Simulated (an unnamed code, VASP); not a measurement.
One calculation of CuO, two programs

```
Cu O
1.0
     0.00000    2.11656    2.11656
     2.11656    0.00000    2.11656
     2.11656    2.11656    0.00000
Cu O
1 1
Direct
  0.02950 0.02810 0.90803
  0.47050 0.47190 0.59197
```

The cell comes from a database or a generator and needn't be the stable form of this composition.

Alike in both runs: functional PBEsol; k mesh 11 × 11 × 11; occupations fermi-dirac, width 0.05 eV; no spin polarisation; Hubbard terms Cu d U = 4.5 eV.

|  | VASP | unnamed code |
| --- | --- | --- |
| version | VASP 6.6.1 | unnamed code |
| potentials or method | VASP PAW PBE potentials, release 64 (Cu, O) | unnamed-code PAW |
| plane-wave cutoff (eV) | 520 | 420 |
| valence electrons in the cell | 17 | 25 |
| task | single point | band structure |

```csv
,VASP,unnamed code,unnamed code less VASP
gap on the k mesh at the Fermi level (eV),none,none,-
pressure (GPa),4.6,11.3,+6.74
largest component of the traceless stress (GPa),3.01,4.26,+1.255
rms of the force components (eV/Å),0.461,0.617,+0.1560
```

The programs project onto different local orbitals, so the same U acts differently. Atom by atom the forces differ by 0.156 eV/Å (rms over components). A gap of «none» marks a metal or a gap that the smearing closes. The two sets of potentials don't hold the same shells in valence.

Caveats: an odd number of electrons without spin polarisation forces a metal; a magnetic or distorted state may lie lower; the run has no spin polarisation; U without spin polarisation on a metal has little footing; the PAW data sets were made with another functional, which shifts forces and pressure a little (VASP); the pressure holds a Pulay correction of +0.8 GPa for the finite cutoff (unnamed code); the PAW data sets come from PBE, with cores solved anew for the run's functional, which leaves a small shift of forces and pressure (unnamed code).

How long it took:

|  | VASP | unnamed code |
| --- | --- | --- |
| wall time | not given | 25 s |
| run on | 1 core | 2 threads |
| processor | Intel Xeon 6975P-C (Granite Rapids) | Arm Neoverse V1 |
| launch command | `mpirun -np 1 vasp_std > vasp.out` | `dft run input.yaml --threads 2 --pin off --max-ram 5632MiB --backend cpu --events-out ev --progress --plain --runs-dir out` |

Each run was timed once on a host shared with other jobs, which can slow it. A time includes anything else that the run computed. The unnamed code was a development build.
